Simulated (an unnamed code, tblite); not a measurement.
LuN: GFN2-xTB, run from Python

These are simulated results from tblite 0.8.0, not measurements. The cell began as a measured structure and was relaxed with r2SCAN in plane waves (unnamed code). All runs are without spin polarisation.

Space group Fm-3m (No. 225), cubic; conventional cell a = 4.738 Å, 13.29 Å³ an atom. Around Lu lie 6 N at 2.37 Å; around N lie 6 Lu at 2.37 Å.

tblite solves periodic systems at the zone centre alone, so the script builds a cluster of 2×2×2 conventional cells (64 atoms), which folds in a coarse mesh of k points.

Input script:

```python
import json
from ase import Atoms
from ase.build import make_supercell
from ase.units import Bohr, GPa, Hartree
from tblite.interface import Calculator

atoms = Atoms(['Lu', 'N'],
              cell=[[-0.0, 2.368907, 2.368907], [2.368907, 0.0, 2.368907], [2.368907, 2.368907, -0.0]],
              scaled_positions=[[-0.0, 0.0, 0.0], [0.5, 0.5, 0.5]],
              pbc=True)
cluster = make_supercell(atoms, [[-2, 2, 2], [2, -2, 2], [2, 2, -2]])
calc = Calculator('GFN2-xTB', cluster.numbers, cluster.positions / Bohr, lattice=cluster.cell[:] / Bohr, periodic=cluster.pbc)
calc.set('temperature', 0.02 / Hartree)
calc.set('max-iter', 150)
res = calc.singlepoint()
levels = res.get('orbital-energies') * Hartree
nv = round(res.get('orbital-occupations').sum() / 2)
cells = len(cluster) // len(atoms)
out = {'energy_per_cell': res.get('energy') * Hartree / cells, 'homo': levels[nv - 1], 'lumo': levels[nv],
       'stress': (-res.get('virial') * Hartree / cluster.get_volume() / GPa).tolist(), 'charges': res.get('charges')[:len(atoms)].tolist(), 'electrons': 2 * nv / cells}
json.dump(out, open('results.json', 'w'))
for key, value in out.items():
    print(key, value)
```

Command: `python run.py`.

Output:

```
------------------------------------------------------------
  cycle        total energy    energy error   density error
------------------------------------------------------------
      1     -106.7269419617  -1.0713894E+02   4.9334542E-01
      2     -81.00938109597   2.5717561E+01   8.6907506E-01
      3     -120.6108245858  -3.9601443E+01   2.8181087E-01
      4     -124.5698658402  -3.9590413E+00   1.2527914E-01
      5     -125.3242295403  -7.5436370E-01   7.5036049E-03
      6     -125.3088273486   1.5402192E-02   1.5143828E-02
      7     -125.3239194427  -1.5092094E-02   7.5695005E-03
      8     -125.3256804416  -1.7609989E-03   5.3261293E-03
      9     -125.3269492383  -1.2687967E-03   2.5490314E-03
     10     -125.3273161377  -3.6689938E-04   5.7859896E-04
     11     -125.3273268006  -1.0662901E-05   2.9513947E-04
     12     -125.3273278012  -1.0006546E-06   2.5049994E-04
     13     -125.3273218750   5.9262323E-06   4.1966422E-04
     14     -125.3273282025  -6.3274861E-06   2.6319064E-04
     15     -125.3273316359  -3.4333973E-06   1.0557043E-04
     16     -125.3273319394  -3.0347762E-07   7.9025931E-05
     17     -125.3273321176  -1.7823918E-07   5.6198466E-05
     18     -125.3273321471  -2.9529801E-08   5.1483961E-05
     19     -125.3273321445   2.6431053E-09   5.1921086E-05
     20     -125.3273321423   2.1587994E-09   5.2234726E-05
     21     -125.3273319684   1.7387363E-07   7.5415822E-05
     22     -125.3273321588  -1.9038679E-07   4.9456846E-05
     23     -125.3273321883  -2.9500441E-08   4.4079173E-05
     24     -125.3273321627   2.5614696E-08   4.8842575E-05
     25     -125.3273322995  -1.3681152E-07   5.5747758E-06
------------------------------------------------------------

energy_per_cell -106.57282558145766
homo -9.420873740559434
lumo -9.151391376821346
stress [[6.607214800217738, -3.4685276857712727e-10, 3.560647573861866e-11], [-3.468527443544746e-10, 6.607214800200546, -1.9519385942837754e-10], [3.560615263273336e-11, -1.9519408028511978e-10, 6.607214799693472]]
charges [0.564151687285535, -0.5641612217656253]
electrons 8.0
```

The cycle table is in hartree for the whole cluster, and the lines after it are in eV (the energy for one cell). The printed stress is in GPa and positive in compression, and the pressure is its mean diagonal.

GFN2-xTB gives a gap of 0.27 eV. On the same cell, plane-wave PBE (unnamed code, 10×10×10 k points and the special points) gives no gap (an overlap of 0.15 eV at the points read) and r2SCAN a gap of 0.20 eV; on shared hosts these took about 2.2 and 4.9 core-seconds on the 2-atom cell. Spin-orbit coupling, left out in all these runs, can cut or reorder the gap by tenths of an eV, up to about 1 eV with Pb or Bi. xTB was fitted to molecules, so gaps, charges and pressures of solids can be far off, and the gap also depends on the size of the cluster.

The same script was run on cells scaled at fixed shape and fractional coordinates:

```csv
volume (Å³/atom),energy (meV/atom),"pressure (GPa, positive in compression)",gap (eV)
11.70,124.3,19.84,0.34
12.50,45.8,12.08,0.30
13.29,0.0,6.61,0.27
14.09,-23.2,2.61,0.24
14.89,-28.8,-0.34,0.22
```

A Birch-Murnaghan fit puts the minimum at 14.82 Å³/atom, 11.5 % above the given cell, with a bulk modulus of 47.2 GPa at fixed shape.

xTB was fitted mostly to molecules, and a small cluster samples few k points, so gaps, pressures and kinks along a curve can be far from a solid's.

The runs are scalar-relativistic, without spin-orbit coupling.
